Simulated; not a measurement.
**O interstitial in ZnS**

These are results of DFT PBE, scalar-relativistic, plane waves, PAW, not measurements. Run with 420 eV cutoff, 2×2×2 k-mesh, shifted by half a step, Gaussian smearing of 0.01 eV, no spin polarisation.

Host crystal, relaxed:

```yaml
crystal:
  lattice:
    - [3.84407, 0.00000, 0.00000]
    - [-1.92203, 3.32906, 0.00000]
    - [0.00000, 0.00000, 6.30464]
  atoms:
    - { symbol: Zn, position: [0.33333, 0.66667, 0.00027] }
    - { symbol: Zn, position: [0.66667, 0.33333, 0.50027] }
    - { symbol: S, position: [0.33333, 0.66667, 0.37473] }
    - { symbol: S, position: [0.66667, 0.33333, 0.87473] }
```

Supercell of 48 atoms, rows in host cell vectors: 0 -2 -1; -2 0 -1; 2 2 -1. Atoms relax at the host's cell, keeping the symmetry that the supercell leaves at the site. The cell is small, so energies carry finite-size errors of tenths of an eV. The host's Kohn–Sham gap is 2.08 eV. Atoms are taken from and returned to the elements' standard states. Charged cells are corrected for image charges with the computed static dielectric tensor (mean 9.2) and aligned with the host's potential at far atoms (alignment terms reach 0.25 eV). No band-filling term is added, and the Fermi level counts from the host's valence band top.

Defect: O interstitial set at (0.000, 0.000, 0.429) of the host cell. In charges 0, -2 some atom moved by up to 1.2 Å, so the relaxed defect can differ in kind from the start. Before relaxation its nearest neighbours are 3 S at 2.25 Å, 3 Zn at 2.27 Å.

```tsv
charge	E_f at the valence band top (eV)	over the neutral state (eV)	moment (μB)	largest move (Å)	atoms near the site
0	2.51	0.00	0.00	0.57	3 Zn at 1.99 Å, 3 S at 2.67 Å
-2	3.81	1.30	0.00	1.21	3 Zn at 1.95 Å
```

Among the charges computed the stable one is 0 at the valence band top, changing to -2 at 0.65 eV. Other sites of the defect weren't tried.

Time and hardware: 6 of the runs behind this (inputs of 2 to 49 atoms) took 10 s to 5.3 min of wall time each (median 40 s), on 1 to 10 threads of Arm Neoverse V1 or Intel Xeon Platinum 8259CL (Skylake/Cascade Lake), where recorded. For example: PBE single point (48 atoms), 40 s on 4 threads; PBE relaxation (2 runs, 49 atoms), 4.4 to 5.3 min each on 4 threads. Each time covers all that its run computed. Some machines were shared, so the times are rough. The program was a development build.
